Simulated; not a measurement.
CsSnI₃: competing structures

All numbers below come from DFT PBE, scalar-relativistic, plane waves, PAW. Settings: cutoff 420 eV, Γ-centred meshes no coarser than 0.19 Å⁻¹ for metals and 0.3 Å⁻¹ for insulators (2π included), Gaussian smearing.

Temperature and zero-point effects are left out. Larger cells and other orderings weren't all tried, so the list isn't exhaustive. Spin–orbit coupling is left out. No run is spin-polarised.

```json
{"#": "1", "started from": "database cell", "space group": "P4/mbm (No. 127)", "atoms": "10", "V (Å³/atom)": "48.9", "ΔE (meV/atom)": "0", "gap on mesh (eV)": "0.62"}
{"#": "2", "started from": "database cell", "space group": "Pm-3m (No. 221)", "atoms": "5", "V (Å³/atom)": "49.6", "ΔE (meV/atom)": "8", "gap on mesh (eV)": "0.48"}
{"#": "3", "started from": "sites of a reported KIO3 cell, changed", "space group": "R3m (No. 160)", "atoms": "5", "V (Å³/atom)": "88.1", "ΔE (meV/atom)": "65", "gap on mesh (eV)": "3.35"}
```

The lowest structure: Space group P4/mbm (No. 127), tetragonal, a = 8.767 Å, c = 6.360 Å. Cs has 4 I at 4.02 Å and 4 I at 4.38 Å; Sn has 6 I at 3.17–3.18 Å; around I on Wyckoff site a (2 atoms of the primitive cell) lie 2 Sn at 3.18 Å; around I on Wyckoff site h (4 atoms of the primitive cell) lie 2 Sn at 3.17 Å. Its energy against the elements is -0.950 eV/atom. Formation energies are uncorrected and refer to the lowest elemental structures computed at the same level.

```xyz
10
Lattice="8.7669 0.0000 0.0000 0.0000 8.7669 0.0000 0.0000 0.0000 6.3597" Properties=species:S:1:pos:R:3 pbc="T T T"
Cs    4.3834    0.0000    0.0000
Cs    0.0000    4.3834    0.0000
Sn    0.0000    0.0000    3.1798
Sn    4.3834    4.3834    3.1798
I     0.0000    0.0000    0.0000
I     4.3834    4.3834    0.0000
I     7.0293    2.6459    3.1798
I     6.1210    7.0293    3.1798
I     1.7375    6.1210    3.1798
I     2.6459    1.7375    3.1798
```

The second: Space group Pm-3m (No. 221), cubic, a = 6.283 Å. Around Cs lie 12 I at 4.44 Å; around Sn lie 6 I at 3.14 Å; I has 2 Sn at 3.14 Å.

Run times: 10 of the runs behind this took 4.6 s to 10 min of wall time each (median 58 s), on 1 to 4 threads of Arm Neoverse V1 or Arm Neoverse V2 (where recorded). Launch command of the longest: `dft run input.yaml --threads 1 --pin off --max-ram 2560MiB --backend cpu --events-out ev --progress --plain --runs-dir out`. Some hosts were shared, and the program was a development build.
